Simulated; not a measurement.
The system is PtS.

```
Pt S
1.0
     3.49446    0.00000    0.00000
     0.00000    3.49446    0.00000
     0.00000    0.00000    6.11629
Pt S
2 2
Direct
  0.00000 0.50000 0.00000
  0.50000 0.00000 0.50000
  0.00000 0.00000 0.25000
  0.00000 0.00000 0.75000
```

The cell comes from a database or a generator and needn't be the stable form of this composition.

Program: an electronic-structure code. Alike in all runs: potentials or basis all-electron LAPW, scalar-relativistic; no spin polarisation; cell as given; cutoff (eV) 281; smearing fermi-dirac 0.05 eV; basis error allowed 0.002 eV/atom.

Problem. Order these runs on this cell by their band gap on the k mesh, lowest first.
A. level PBEsol+U; U Pt d U = 4 eV; k mesh 8 × 8 × 5
B. level PBEsol+U; U Pt d U = 2 eV; k mesh 8 × 8 × 5
C. level PBEsol; k mesh 6 × 6 × 4
D. level PBEsol+U; U Pt d U = 6 eV; k mesh 8 × 8 × 5

Solution. C (0.45 eV), B (0.89 eV), A (1.24 eV), D (1.40 eV).

Caveats: spin-orbit coupling is left out, which moves the levels of the heavy elements; U is the effective U less J, on atomic orbitals that reach past the spheres (some runs); an odd mesh through Γ misses points on the zone boundary, where band edges often lie (some runs).

Time and hardware: 4 timed runs behind this (inputs of 4 atoms) took 40 to 75 s of wall time each, on 2 threads of Arm Neoverse V1 or Intel Xeon at 2.5 GHz (Skylake/Cascade Lake). Among them: PBEsol band structure, 40 s. The hosts were shared with other jobs. The program was a development build.
